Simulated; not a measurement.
**ZnNi: hydrostatic pressure series**

These are results of an electronic-structure code, DFT r2SCAN, scalar-relativistic, plane waves, PAW, not measurements. (500 eV cutoff, 14×14×14 k-mesh, Gaussian smearing of 0.10 eV, collinear spin)

Reference structure (relaxed):

```xyz
2
Lattice="2.8498 0.0000 0.0000 0.0000 2.8498 0.0000 0.0000 0.0000 2.8498" Properties=species:S:1:pos:R:3 pbc="T T T"
Zn    1.4249    1.4249    1.4249
Ni    0.0000    0.0000    0.0000
```

Cell and atoms are relaxed at each pressure within the symmetry of the start, at zero temperature, so transitions that lower the symmetry aren't seen. The k-mesh given is that at zero pressure and may differ at others.

With moments and this functional the run may sit in a state above the lowest one. Starting moments were lost in some runs.

Q: Give the structure at -2 GPa.

A:
```xyz
2
Lattice="2.8616 0.0000 0.0000 0.0000 2.8616 0.0000 0.0000 0.0000 2.8616" Properties=species:S:1:pos:R:3 pbc="T T T"
Zn    1.4308    1.4308    1.4308
Ni    0.0000    0.0000    0.0000
```
The structure is cubic, space group Pm-3m (No. 221). Conventional cell: a = 2.862 Å, b = 2.862 Å, c = 2.862 Å, α = 90.00°, β = 90.00°, γ = 90.00°. Around Zn (site symmetry m-3m) lie 8 Ni at 2.48 Å. Ni (site symmetry m-3m) is surrounded by 8 Zn at 2.48 Å.

Timing: 7 of the runs behind this (inputs of 2 atoms) took 76 s to 2.1 min of wall time each (median 1.8 min), on one thread of Arm Neoverse V1. Among them: r2SCAN cell relaxation, 76 s. Launch command: `dft run input.yaml --threads 1 --pin off --max-ram 2560MiB --backend cpu --events-out ev --progress --plain --runs-dir out`. The hosts were shared, and the program was a development build.
